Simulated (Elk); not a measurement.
Here is an Elk 11.2.3 (patched build) calculation.

The input elk.in:

```
tasks
  0
  21

xctype
  3

rgkmax
  8.0

gmaxvr
  14.0

lmaxapw
  10

lmaxo
  10

nrmtscf
  1.5

nempty
  8

epspot
  1e-06

epsengy
  1e-05

maxscl
  120

stype
  3

swidth
  0.001837466

tforce
  .true.

plot1d
  12 80
  0.0 0.0 0.0
  0.0 0.428276372 -0.428276372
  0.0 0.0 -0.5
  -0.5 0.0 -0.5
  -0.5 0.428276372 -0.428276372
  -0.5 0.0 0.0
  0.0 0.0 0.0
  0.0 -0.5 -0.5
  0.0 -0.428276372 -0.571723628
  -0.5 -0.428276372 -0.571723628
  -0.5 -0.5 -0.5
  0.0 -0.5 -0.5

sppath
  './'

avec
  7.17897317142 0.00000000000 0.00000000000
  0.00000000000 3.41416252018 4.04303313884
  0.00000000000 -3.41416252018 4.04303313884

atoms
  2
  'Ti.in'
  1
  0.0000000000 0.0448360000 0.0448360000   0.000 0.000 0.000
  'Si.in'
  1
  0.5000000000 0.5566640000 0.5566640000   0.000 0.000 0.000

ngridk
  7 10 10
```

Ti.in

```
 'Ti'                                       : spsymb
 'titanium'                                 : spname
  -22.0000                                  : spzn
   87256.20317                              : spmass
  0.426401E-06    2.4000    49.1981    500    : rminsp, rmt, rmaxsp, nrmt
   9                                        : nstsp
   1   0   1   2.00000  T                   : nsp, lsp, ksp, occsp, spcore
   2   0   1   2.00000  T
   2   1   1   2.00000  T
   2   1   2   4.00000  T
   3   0   1   2.00000  F
   3   1   1   2.00000  F
   3   1   2   4.00000  F
   3   2   2   2.00000  F
   4   0   1   2.00000  F
   1                                        : apword
    0.1500   0  F                           : apwe0, apwdm, apwve
   0                                        : nlx
   5                                        : nlorb
   0   2                                    : lorbl, lorbord
    0.1500   0  F                           : lorbe0, lorbdm, lorbve
    0.1500   1  F
   1   2                                    : lorbl, lorbord
    0.1500   0  F                           : lorbe0, lorbdm, lorbve
    0.1500   1  F
   2   2                                    : lorbl, lorbord
    0.1500   0  F                           : lorbe0, lorbdm, lorbve
    0.1500   1  F
   0   2                                    : lorbl, lorbord
    0.1500   0  F                           : lorbe0, lorbdm, lorbve
   -2.2872   0  T
   1   2                                    : lorbl, lorbord
    0.1500   0  F                           : lorbe0, lorbdm, lorbve
   -1.4164   0  T
```

Si.in

```
 'Si'                                       : spsymb
 'silicon'                                  : spname
  -14.0000                                  : spzn
   51196.73458                              : spmass
  0.534522E-06    2.2000    46.0261    400    : rminsp, rmt, rmaxsp, nrmt
   7                                        : nstsp
   1   0   1   2.00000  T                   : nsp, lsp, ksp, occsp, spcore
   2   0   1   2.00000  T
   2   1   1   2.00000  T
   2   1   2   4.00000  T
   3   0   1   2.00000  F
   3   1   1   1.00000  F
   3   1   2   1.00000  F
   1                                        : apword
    0.1500   0  F                           : apwe0, apwdm, apwve
   0                                        : nlx
  3    : nlorb
   0   2                                    : lorbl, lorbord
    0.1500   0  F                           : lorbe0, lorbdm, lorbve
    0.1500   1  F
   1   2                                    : lorbl, lorbord
    0.1500   0  F                           : lorbe0, lorbdm, lorbve
    0.1500   1  F
   2   2
    0.3000   0  F
    0.3000   1  F
```

Potentials or basis: APW+lo.

The run is started by

```console
$ OMP_NUM_THREADS=2 elk
```

Estimate the largest force.

0.034 eV/Å.

Predict the density of states at the Fermi level.

1.08 states/eV per cell.

Predict the band gap along the path.

none (metal or under the smearing width).

Levels at the corners of the path, in eV from the Fermi level:
| point | band 4 | band 5 | band 6 | band 7 | band 8 | band 9 | band 10 | band 11 | band 12 | band 13 |
| --- | --- | --- | --- | --- | --- | --- | --- | --- | --- | --- |
| Γ | -32.26 | -11.55 | -2.31 | -1.49 | -1.02 | 1.65 | 2.35 | 2.81 | 5.17 | 6.03 |
| X | -32.66 | -5.84 | -3.55 | -2.78 | -0.74 | -0.64 | -0.02 | 3.43 | 3.81 | 4.00 |
| S | -32.28 | -7.50 | -6.17 | -2.76 | -0.83 | 1.70 | 2.30 | 4.27 | 4.96 | 5.42 |
| R | -32.28 | -7.80 | -4.61 | -2.47 | -1.65 | 1.43 | 1.80 | 1.86 | 3.33 | 5.86 |
| A | -32.69 | -4.76 | -4.56 | -3.56 | -1.88 | 1.96 | 2.08 | 2.69 | 4.13 | 4.42 |
| Z | -32.26 | -10.19 | -6.33 | -0.72 | 0.58 | 0.62 | 1.73 | 2.89 | 7.18 | 7.94 |
| Γ | -32.26 | -11.55 | -2.31 | -1.49 | -1.02 | 1.65 | 2.35 | 2.81 | 5.17 | 6.03 |
| Y | -32.66 | -5.79 | -3.69 | -1.27 | -1.22 | -0.82 | -0.23 | 2.89 | 3.22 | 4.17 |
| X1 | -32.66 | -5.84 | -3.55 | -2.78 | -0.74 | -0.64 | -0.02 | 3.43 | 3.81 | 4.00 |
| A1 | -32.69 | -4.76 | -4.56 | -3.56 | -1.88 | 1.96 | 2.08 | 2.69 | 4.13 | 4.42 |
| T | -32.69 | -4.78 | -3.73 | -3.19 | -3.19 | 2.13 | 2.59 | 2.91 | 4.09 | 4.18 |
| Y | -32.66 | -5.79 | -3.69 | -1.27 | -1.22 | -0.82 | -0.23 | 2.89 | 3.22 | 4.17 |

Caveat: some core charge leaks from the spheres.

Run time: the LDA band structure behind this (2 atoms in its input) took 76 s of wall time on 2 threads of Arm Neoverse V2. The host was shared, so the time is rough.
